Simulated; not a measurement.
Wanted: the native input for a run.

```
Task                : single point
Functional          : PBE
Potentials or basis : built-in PAW
Cutoff              : 420 eV (not typed: the program's choice for these potentials)
k mesh              : 9 × 9 × 7
Occupations         : gaussian, width 0.021 eV
Spin                : collinear spin, ferromagnetic start
Starting moments    : [0.0, 4.0] μB
```

Crystal: MnPt.

```
Pt Mn
1.0
     2.83000    0.00000    0.00000
     0.00000    2.83000    0.00000
     0.00000    0.00000    3.66000
Pt Mn
1 1
Direct
  0.50000 0.50000 0.50000
  0.00000 0.00000 0.00000
```

The input as run:

input.yaml

```yaml
crystal:
  lattice:
    - [2.83, 0.0, 0.0]
    - [0.0, 2.83, 0.0]
    - [0.0, 0.0, 3.66]
  atoms:
    - { symbol: Pt, position: [0.5, 0.5, 0.5] }
    - { symbol: Mn, position: [0.0, 0.0, 0.0], spin: 4.0 }
hamiltonian:
  xc: pbe
  pseudopotentials: { kind: paw }
magnetization:
  spin_polarized: true
kpoints:
  mp_grid: { grid: [9, 9, 7] }
scf:
  occupations: { method: gaussian, width: 0.021 }
output:
  forces: true
  stress: true
  eigenvalues: true
```

Potentials or basis: built-in PAW.

Command:

```bash
$ dft run input.yaml --threads 2 --pin off --max-ram 5632MiB --backend cpu --events-out ev --progress --plain --runs-dir out
```

Results of the run:

```
Pressure               : 4.4 GPa
Band gap on the k mesh : none (metal or under the smearing width)
Net moment             : 4.16 μB per cell
Absolute moment        : 4.26 μB per cell
Site moments           : Pt +0.37; Mn +3.73 μB
```

Run time: 4.2 s on 2 threads of Arm Neoverse V1, with other jobs on the host, peak memory 0.35 GiB.
